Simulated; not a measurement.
# Spin–orbit splittings in LiPb

```xyz
2
Lattice="3.5220 0.0000 0.0000 0.0000 3.5220 0.0000 0.0000 0.0000 3.5220" Properties=species:S:1:pos:R:3 pbc="T T T"
Li    1.7610    1.7610    1.7610
Pb    0.0000    0.0000    0.0000
```

Atom numbers follow the list: Li1, Pb2.

The cell is COD entry 1522614, as deposited and not checked against the literature; nothing was relaxed. It is an old determination, and later ones may differ.

Methods: DFT, PBE, all-electron LAPW, scalar-relativistic; DFT, PBE, all-electron LAPW, Dirac equation with spin-orbit coupling.

Numerical set-up: a Γ-centred 10×10×10 k mesh, Fermi–Dirac smearing of 0.03 eV, basis error target 0.5 meV/atom, no spin polarisation.

Levels between -8 and 2 eV, each run counted from its own valence-band top where it has a gap, else its Fermi level. Scalar levels are listed once for both spins; with the coupling every spinor state is counted. Levels near the edges of the range can cross them.

(1) At R (0.500, 0.500, 0.500) the scalar-relativistic levels are -5.64, -0.56 (×3). What are they with spin–orbit coupling?

(2) At M (0.500, 0.500, 0.000) the scalar-relativistic levels are -7.24, -2.77 (×2). What are they with spin–orbit coupling?

Results:

(1) -5.64 (×2), -1.87 (×2), -0.17 (×4).

(2) -7.25 (×2), -3.38 (×2), -2.55 (×2).

Of two timed runs behind this (inputs of 2 atoms), the shorter needed 16 s of wall time and the longer 94 s, on one thread (processor not recorded). The program was a development build.
